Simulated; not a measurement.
Structure: a 16-atom cell of CsBr3 (Pnma) from a materials database, at its r2SCAN minimum. Cs is surrounded by 10 Br at 3.59–4.15 Å; Br is surrounded by 1 Br at 2.65 Å and 4 Cs at 3.59–3.71 Å; Br is surrounded by 2 Br at 2.51–2.65 Å and 2 Cs at 3.83 Å; Br is surrounded by 1 Br at 2.51 Å and 4 Cs at 3.74–4.15 Å.

Space group Pnma (No. 62). a = 10.075 Å, b = 6.632 Å, c = 9.672 Å, α = 90.00°, β = 90.00°, γ = 90.00°

| atom | site | symmetry | x | y | z |
| --- | --- | --- | --- | --- | --- |
| Cs | 4c | .m. | 0.1850 | 0.2500 | 0.4592 |
| Br | 4c | .m. | 0.8241 | 0.2500 | 0.3830 |
| Br | 4c | .m. | 0.6254 | 0.2500 | 0.5629 |
| Br | 4c | .m. | 0.4420 | 0.2500 | 0.7378 |

3 runs of a plane-wave code on this cell differ in the functional (and in the settings that go with it). Levels are in eV from each run's valence top; v1 is the last filled band, c1 the first empty one.

Run A, mean stress 0.0 GPa (compression positive):

| point | v2 | v1 | c1 | c2 |
| --- | --- | --- | --- | --- |
| Γ | -0.05 | -0.02 | 4.12 | 4.14 |
| X | -0.17 | -0.17 | 4.08 | 4.08 |
| S | -0.23 | -0.23 | 4.15 | 4.15 |
| Y | 0.00 | 0.00 | 4.13 | 4.13 |

Run B, mean stress +0.1 GPa (compression positive):

| point | v2 | v1 | c1 | c2 |
| --- | --- | --- | --- | --- |
| Γ | -0.05 | -0.02 | 3.38 | 3.40 |
| X | -0.17 | -0.17 | 3.35 | 3.35 |
| S | -0.22 | -0.22 | 3.42 | 3.42 |
| Y | 0.00 | 0.00 | 3.40 | 3.40 |

Run C, mean stress 0.0 GPa (compression positive):

| point | v2 | v1 | c1 | c2 |
| --- | --- | --- | --- | --- |
| Γ | -0.04 | -0.03 | 2.53 | 2.55 |
| X | -0.16 | -0.16 | 2.50 | 2.50 |
| S | -0.22 | -0.22 | 2.56 | 2.56 |
| Y | 0.00 | 0.00 | 2.55 | 2.55 |

Q: Match the runs to r2SCAN, HSE06, PBE0.

A: A is PBE0, B is HSE06, C is r2SCAN. In order of the gap: r2SCAN 2.48, HSE06 3.32, PBE0 4.05 eV.

(Simulation; spin polarisation is off.)

The runs are scalar-relativistic, without spin-orbit coupling.

The program warns that its thresholds are loose for a hybrid's stress.

The meshes of the hybrids are coarse, so their gaps aren't converged to the digits shown.

Wall time of the runs with 16 atoms in the input: PBE band structure, 10 s; r2SCAN single point, 11 s; r2SCAN relaxation, 17 s; PBE relaxation, 22 s; PBE0 single point, 77 s; HSE06 single point, 93 s. They ran on one NVIDIA H100 GPU, with 2 threads of AMD EPYC 7R13 (Zen 3). Each time covers all that its run computed. The hosts were shared with other jobs. The program was a development build.
